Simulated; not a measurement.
# InCl: a faulty run and its cure

Someone meant to compute InCl with PBE, plane waves and PAW and wrote this input.

```yaml
crystal:
  lattice:
    - [2.205718, -6.219938, 0.0]
    - [2.205718, 6.219938, 0.0]
    - [0.0, 0.0, 4.544146]
  atoms:
    - { symbol: In, position: [0.386379, 0.613621, 0.250097] }
    - { symbol: In, position: [0.613621, 0.386379, 0.750097] }
    - { symbol: Cl, position: [0.155539, 0.844461, 0.265903], spin: 2.0 }
    - { symbol: Cl, position: [0.844461, 0.155539, 0.765903] }
basis:
  ecutwfc: 420
kpoints:
  mp_grid: { grid: [8, 8, 6] }
hamiltonian:
  xc: pbe
scf:
  occupations: { method: gaussian, width: 0.02 }
output:
  forces: true
  stress: true
  eigenvalues: true
  populations: true
magnetization:
  spin_polarized: false
```

The program printed:

```text
Error: inconsistent input (magnetization.spin_polarized): false but per-atom `spin:`, `per_species`, `initial_magnetization`, `magnetic_field`, or `spin_locking` is set
```

Question: Name the fault and the cure.

Answer: The fault is starting moments without spin polarisation. Moments need two spin channels. The cure is the moments removed, as this run is meant to be without spin (a magnetic crystal would need spin polarisation switched on instead).

The change to the input:

```diff
 crystal:
   atoms:
-    - { symbol: Cl, position: [0.155539, 0.844461, 0.265903], spin: 2.0 }
+    - { symbol: Cl, position: [0.155539, 0.844461, 0.265903] }
-magnetization:
-  spin_polarized: false
```

The mended run converges, with a largest force of 0.034 eV/Å, a pressure of -0.07 GPa.